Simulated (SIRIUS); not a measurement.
# HgPt (P4/mmm) in SIRIUS: tuning threads

Aim: find the choice of threads that runs HgPt fastest, at LDA. This setting moves, with any that are tied to it; all else stays.

Everything below comes from runs of SIRIUS 7.10.0. Logs are shortened: lines on timing, memory, paths and dates and some standing lists are left out, and cuts for length are marked. The log counts tension as positive stress, the text compression.

## (1) The crystal as given

It takes space group P4/mmm (No. 123, tetragonal). Conventional cell: a = 2.971 Å, b = 2.971 Å, c = 3.825 Å, α = 90.00°, β = 90.00°, γ = 90.00°. Hg (site symmetry 4/mmm) is surrounded by 8 Pt at 2.84 Å and 4 Hg at 2.97 Å. Pt (site symmetry 4/mmm) is surrounded by 8 Hg at 2.84 Å and 4 Pt at 2.97 Å.

## (2) With threads 1

Contents of sirius.json:

```json
{
  "control": {
    "processing_unit": "cpu",
    "verbosity": 2,
    "num_bands_to_print": 28,
    "print_forces": true,
    "print_stress": true
  },
  "parameters": {
    "electronic_structure_method": "pseudopotential",
    "xc_functionals": ["XC_LDA_X", "XC_LDA_C_PW"],
    "gk_cutoff": 8.8,
    "pw_cutoff": 17.6,
    "ngridk": [6, 6, 5],
    "shiftk": [0, 0, 0],
    "smearing": "fermi_dirac",
    "smearing_width": 0.0018374661,
    "num_bands": 28,
    "num_mag_dims": 0,
    "num_dft_iter": 100,
    "energy_tol": 1e-08,
    "density_tol": 1e-06
  },
  "iterative_solver": {
    "type": "davidson",
    "min_tolerance": 1e-09,
    "tolerance_scale": [0.1, 0.25]
  },
  "mixer": {
    "type": "anderson",
    "beta": 0.7,
    "max_history": 8
  },
  "settings": {
    "tol_ne": 1e-10,
    "pseudo_grid_cutoff": 6.5
  },
  "unit_cell": {
    "lattice_vectors": [
      [5.614376316263, 0.0, 0.0],
      [0.0, 5.614376316263, 0.0],
      [0.0, 0.0, 7.228202426694]
    ],
    "atom_coordinate_units": "lattice",
    "atom_types": ["Hg", "Pt"],
    "atom_files": {
      "Pt": "Pt.json",
      "Hg": "Hg.json"
    },
    "atoms": {
      "Hg": [
        [0.0, 0.0, 0.0]
      ],
      "Pt": [
        [0.5, 0.5, 0.5]
      ]
    }
  }
}
```

Potentials or basis: PseudoDojo 0.4.1 LDA stringent (scalar relativistic).

On the command line:

```sh
> upf_to_json Pt.upf
> upf_to_json Hg.upf
> OMP_NUM_THREADS=1 sirius.scf --input=sirius.json --output=out.json --task=0
```

It took 82 s on 1 thread of Arm Neoverse N1, host not shared; peak memory 0.35 GiB.

The run converged. Its results:

```yaml
Free_energy: -8092.9745 eV
Pressure: -2.5 GPa
Band_gap_on_the_k_mesh: none (metal or under the smearing width)
```

## (3) With threads 2

sirius.json is that of step 2.

Potentials or basis: PseudoDojo 0.4.1 LDA stringent (scalar relativistic).

On the command line:

```sh
> upf_to_json Pt.upf
> upf_to_json Hg.upf
> OMP_NUM_THREADS=2 sirius.scf --input=sirius.json --output=out.json --task=0
```

Wall time 63 s (2 threads of Arm Neoverse N1, host not shared); peak memory 0.38 GiB.

Results (log left out):

```
Free energy            : -8092.9745 eV
Pressure               : -2.5 GPa
Band gap on the k mesh : none (metal or under the smearing width)
```

## (4) With threads 4

sirius.json is that of step 3.

On the command line:

```sh
> upf_to_json Pt.upf
> upf_to_json Hg.upf
> OMP_NUM_THREADS=4 sirius.scf --input=sirius.json --output=out.json --task=0
```

Run time: 53 s. Hardware: 4 threads of Arm Neoverse N1, host not shared; peak memory 0.4 GiB.

The run converged. Its results:

| Quantity | Value |
| --- | --- |
| Free energy | -8092.9745 eV |
| Pressure | -2.5 GPa |
| Band gap on the k mesh | none (metal or under the smearing width) |

## (5) With threads 8

sirius.json is that of step 4.

On the command line:

```sh
> upf_to_json Pt.upf
> upf_to_json Hg.upf
> OMP_NUM_THREADS=8 sirius.scf --input=sirius.json --output=out.json --task=0
```

Wall time 48 s (8 threads of Arm Neoverse N1, host not shared); peak memory 0.41 GiB.

The run converged. Its results:

```yaml
Free_energy: -8092.9745 eV
Pressure: -2.5 GPa
Band_gap_on_the_k_mesh: none (metal or under the smearing width)
```

## (6) With threads 16

sirius.json is that of step 5.

Potentials or basis: PseudoDojo 0.4.1 LDA stringent (scalar relativistic).

On the command line:

```sh
> upf_to_json Pt.upf
> upf_to_json Hg.upf
> OMP_NUM_THREADS=16 sirius.scf --input=sirius.json --output=out.json --task=0
```

Run time: 45 s. Hardware: 16 threads of Arm Neoverse N1, host not shared; peak memory 0.41 GiB.

It converged, with:

```yaml
Free_energy: -8092.9745 eV
Pressure: -2.5 GPa
Band_gap_on_the_k_mesh: none (metal or under the smearing width)
```

## (7) With threads 32

sirius.json is that of step 6.

On the command line:

```sh
> upf_to_json Pt.upf
> upf_to_json Hg.upf
> OMP_NUM_THREADS=32 sirius.scf --input=sirius.json --output=out.json --task=0
```

Run time: 45 s. Hardware: 32 threads of Arm Neoverse N1, host not shared; peak memory 0.42 GiB.

The run converged. Its results:

| Item | Value |
| --- | --- |
| Free energy | -8092.9745 eV |
| Pressure | -2.5 GPa |
| Band gap on the k mesh | none (metal or under the smearing width) |

## (8) With threads 56

sirius.json is that of step 7.

Potentials or basis: PseudoDojo 0.4.1 LDA stringent (scalar relativistic).

On the command line:

```sh
> upf_to_json Pt.upf
> upf_to_json Hg.upf
> OMP_NUM_THREADS=56 sirius.scf --input=sirius.json --output=out.json --task=0
```

The log of the run:

```text
[info] SIRIUS version : 7.10.0
[info] number of MPI ranks           : 1
[info] MPI grid                      : 1 1
[info] maximum number of OMP threads : 56
[fft] FFT context for density and potential
[fft] =====================================
[fft]   comm size                             : 1
[fft]   plane wave cutoff                     : 17.6
[fft]   grid size                             : 36 36 45   total : 58320
[fft]   grid limits                           : -17 18   -17 18   -22 22
[fft]   number of G-vectors within the cutoff : 10501
[fft]   local number of G-vectors             : 10501
[fft]   number of G-shells                    : 1590
[fft] FFT context for coarse grid
[fft] =====================================
[fft]   comm size                             : 1
[fft]   plane wave cutoff                     : 17.6
[fft]   grid size                             : 36 36 45   total : 58320
[fft]   grid limits                           : -17 18   -17 18   -22 22
[fft]   number of G-vectors within the cutoff : 10501
[fft]   local number of G-vectors             : 10501
[fft]   number of G-shells                    : 1590
[unit cell] lattice vectors
[unit cell]   a1 :       5.6143763163      0.0000000000      0.0000000000
[unit cell]   a2 :       0.0000000000      5.6143763163      0.0000000000
[unit cell]   a3 :       0.0000000000      0.0000000000      7.2282024267
[unit cell] reciprocal lattice vectors
[unit cell]   b1 :       1.1191243610      0.0000000000      0.0000000000
[unit cell]   b2 :       0.0000000000      1.1191243610      0.0000000000
[unit cell]   b3 :       0.0000000000      0.0000000000      0.8692597324
[unit cell] unit cell volume :       227.84176916 [a.u.^3]
[unit cell] 1/sqrt(omega)    :         0.06624961
[unit cell] MT volume        :         0.00000000 ( 0.00%)
[unit cell] IT volume        :       227.84176916 (100.00%)
[unit cell] number of atom types : 2
[unit cell] type id : 0 symbol : Hg mt_radius :  12.310000 num_atoms : 1
[unit cell] type id : 1 symbol : Pt mt_radius :  13.390000 num_atoms : 1
[unit cell] total number of atoms : 2
[unit cell] number of symmetry classes : 2
[unit cell] number of PAW atoms : 0
[unit cell] atom id  type id  class id             position                      vector_field
[unit cell] ------------------------------------------------------------------------------------------
[unit cell]      0        0        0      0.00000   0.00000   0.00000      0.00000   0.00000   0.00000
[unit cell]      1        1        1      0.50000   0.50000   0.50000      0.00000   0.00000   0.00000
[unit cell] atom id         position (Cartesian, a.u.)
[unit cell] ---------------------------------------------
[unit cell]      0       0.000000    0.000000    0.000000
[unit cell]      1       2.807188    2.807188    3.614101
[unit cell] class id : 0 atom id : 0
[unit cell] class id : 1 atom id : 1
[unit cell] minimum bond length:     5.368644
[unit cell] total number of pseudo wave-functions: 20
[sym] space group number   : 123
[sym] international symbol : P4/mmm
[sym] Hall symbol          : -P 4 2
[sym] space group transformation matrix :
[sym]   1.0000  0.0000  0.0000
[sym]   0.0000  1.0000  0.0000
[sym]   0.0000  0.0000  1.0000
[sym] space group origin shift :
[sym]   0.0000  0.0000  0.0000
[sym] number of space group operations  : 16
[... 288 lines left out ...]
[diagonalize] ik:   27   -3.470481   -2.834319   -1.567651   -1.567636   -1.566104   -1.147517   -1.147505   -1.146507    0.474704    0.484328    0.489652    0.523948    0.524222    0.561386    0.620345    0.651683    0.705855    0.718148    0.785037    0.837261    0.967001    1.009805    1.051146    1.109558    1.220862    1.291343    1.430946    1.535921
[diagonalize] ik:   28   -3.470467   -2.834283   -1.568148   -1.567599   -1.566061   -1.148565   -1.147423   -1.146415    0.468754    0.478309    0.489549    0.525961    0.533145    0.609857    0.615351    0.624003    0.707812    0.743181    0.840253    0.872149    0.918183    0.931863    1.071797    1.109790    1.173080    1.192312    1.478730    1.497033
[diagonalize] ik:   29   -3.470453   -2.834247   -1.568101   -1.568101   -1.566016   -1.148473   -1.148473   -1.146334    0.462512    0.482661    0.482661    0.527286    0.569575    0.599324    0.615791    0.615791    0.713757    0.772229    0.839437    0.943885    0.943885    0.955938    1.042819    1.042819    1.059836    1.114616    1.570006    1.570006
[find] Charges and magnetic moments
[find] --------------------------------------------------------------------------------
[find] total charge          : 38.000000
[find] Energy
[find] --------------------------------------------------------------------------------
[find] valence_eval_sum               :     -16.03058459
[find] <rho|V^{XC}>                   :     -37.43767439
[find] <rho|E^{XC}>                   :     -51.18439272
[find] <mag|B^{XC}>                   :       0.00000000
[find] <rho|V^{H}>                    :     104.50018551
[find] one-electron contribution      :     -83.09309570 (Ha),    -166.18619140 (Ry)
[find] hartree contribution           :      52.25009275
[find] xc contribution                :     -51.18439272
[find] ewald contribution             :    -215.38381922
[find] PAW contribution               :       0.00000000
[find] smearing (-TS)                 :      -0.00011267
[find] SCF correction                 :       0.00000103
[find] Total energy                   :    -297.41121386 (Ha),    -594.82242773 (Ry)
[find] Free energy (E-TS)             :    -297.41132653 (Ha),    -594.82265307 (Ry)
[find] band gap (eV)                  :       0.00000000
[find] Efermi                         :       0.78408575
[find] iteration : 10, RMS : 4.840884010145e-08, energy difference : -9.981704351958e-11
[find] Hartree energy of density residual : 8.284906334040e-13
[find] bands are converged : true
[find] iterative solver converged : true
[find] converged after 11 SCF iterations!
[find] Charges and magnetic moments
[find] --------------------------------------------------------------------------------
[find] total charge          : 38.000000
[find] Energy
[find] --------------------------------------------------------------------------------
[find] valence_eval_sum               :     -16.03058459
[find] <rho|V^{XC}>                   :     -37.43767439
[find] <rho|E^{XC}>                   :     -51.18439272
[find] <mag|B^{XC}>                   :       0.00000000
[find] <rho|V^{H}>                    :     104.50018551
[find] one-electron contribution      :     -83.09309570 (Ha),    -166.18619140 (Ry)
[find] hartree contribution           :      52.25009275
[find] xc contribution                :     -51.18439272
[find] ewald contribution             :    -215.38381922
[find] PAW contribution               :       0.00000000
[find] smearing (-TS)                 :      -0.00011267
[find] SCF correction                 :       0.00000103
[find] Total energy                   :    -297.41121386 (Ha),    -594.82242773 (Ry)
[find] Free energy (E-TS)             :    -297.41132653 (Ha),    -594.82265307 (Ry)
[find] band gap (eV)                  :       0.00000000
[find] Efermi                         :       0.78408575
[ground_state] === stress tensor components [kbar] ===
[ground_state] === stress_kin ===
[ground_state] -73224.993695    0.000000    0.000000
[ground_state]     0.000000-73224.993695    0.000000
[ground_state]     0.000000    0.000000-73328.836035
[ground_state] === stress_har ===
[ground_state] -22532.399938    0.000000   -0.000000
[ground_state]     0.000000-22532.399938   -0.000000
[ground_state]    -0.000000   -0.000000-22405.295984
[ground_state] === stress_ewald ===
[ground_state] 92716.397730    0.000000    0.000000
[ground_state]     0.00000092716.397730    0.000000
[ground_state]     0.000000    0.00000092690.479807
[ground_state] === stress_vloc ===
[ground_state] 13663.363930    0.000000   -0.000000
[ground_state]     0.00000013663.363930    0.000000
[ground_state]    -0.000000    0.00000013652.787128
[ground_state] === stress_xc ===
[ground_state] -17751.019276    0.000000    0.000000
[ground_state]     0.000000-17751.019276    0.000000
[ground_state]     0.000000    0.000000-17751.019276
[ground_state] === stress_core ===
[ground_state] 33275.695263    0.000000   -0.000000
[ground_state]     0.00000033275.695263   -0.000000
[ground_state]    -0.000000   -0.00000033274.252647
[ground_state] === stress_nonloc ===
[ground_state] -26117.901370    0.000000    0.000000
[ground_state]     0.000000-26117.901370    0.000000
[ground_state]     0.000000    0.000000-26115.436903
[ground_state] === stress_us_nl ===
[ground_state] -26117.901370    0.000000    0.000000
[ground_state]     0.000000-26117.901370    0.000000
[ground_state]     0.000000    0.000000-26115.436903
[ground_state] === stress_total ===
[ground_state]    29.142644    0.000000    0.000000
[ground_state]     0.000000   29.142644    0.000000
[ground_state]     0.000000    0.000000   16.931384
[ground_state] ==== total Forces in Ha/bohr =====
[ground_state] atom:    0, force:       0.0000000      0.0000000      0.0000000
[ground_state] atom:    1, force:       0.0000000      0.0000000      0.0000000
[ground_state] ==== ultrasoft contribution from Qij =====
[ground_state] atom:    0, force:       0.0000000      0.0000000      0.0000000
[ground_state] atom:    1, force:       0.0000000      0.0000000      0.0000000
[ground_state] ==== non-local contribution from Beta-projector =====
[ground_state] atom:    0, force:       0.0000000      0.0000000      0.0000000
[ground_state] atom:    1, force:       0.0000000      0.0000000      0.0000000
[ground_state] ==== contribution from local potential =====
[ground_state] atom:    0, force:       0.0000000      0.0000000      0.0000000
[ground_state] atom:    1, force:       0.0000000      0.0000000      0.0000000
[ground_state] ==== contribution from core density =====
[ground_state] atom:    0, force:       0.0000000      0.0000000      0.0000000
[ground_state] atom:    1, force:       0.0000000      0.0000000      0.0000000
[ground_state] ==== Ewald forces from ions =====
[ground_state] atom:    0, force:       0.0000000      0.0000000      0.0000000
[ground_state] atom:    1, force:       0.0000000      0.0000000      0.0000000
[~DFT_ground_state] local op. applied: 20755
[~DFT_ground_state] evp. work count: 2953.94
[~DFT_ground_state] number of iterative solver steps: 999
```

Wall time 50 s (56 threads of Arm Neoverse N1, host not shared); peak memory 0.48 GiB.

What came out:

* Free energy: -8092.9745 eV
* Pressure: -2.5 GPa
* Band gap on the k mesh: none (metal or under the smearing width)

## (9) Summary

| threads | energy less the last converged row (meV/atom) | SCF cycles | wall time (s) | peak memory (GiB) |
| --- | --- | --- | --- | --- |
| 1 | 0.00 | 11 | 82 | 0.35 |
| 2 | 0.00 | 11 | 63 | 0.38 |
| 4 | 0.00 | 11 | 53 | 0.4 |
| 8 | 0.00 | 11 | 48 | 0.41 |
| 16 | 0.00 | 11 | 45 | 0.41 |
| 32 | 0.00 | 11 | 45 | 0.42 |
| 56 | 0.00 | 11 | 50 | 0.48 |

Fastest here: 32 (45 s), level within noise with 4, 8, 16, 56; slowest of those that converged: 1 (82 s). These are single runs, one after another on one machine, so differences under about a fifth mean little.
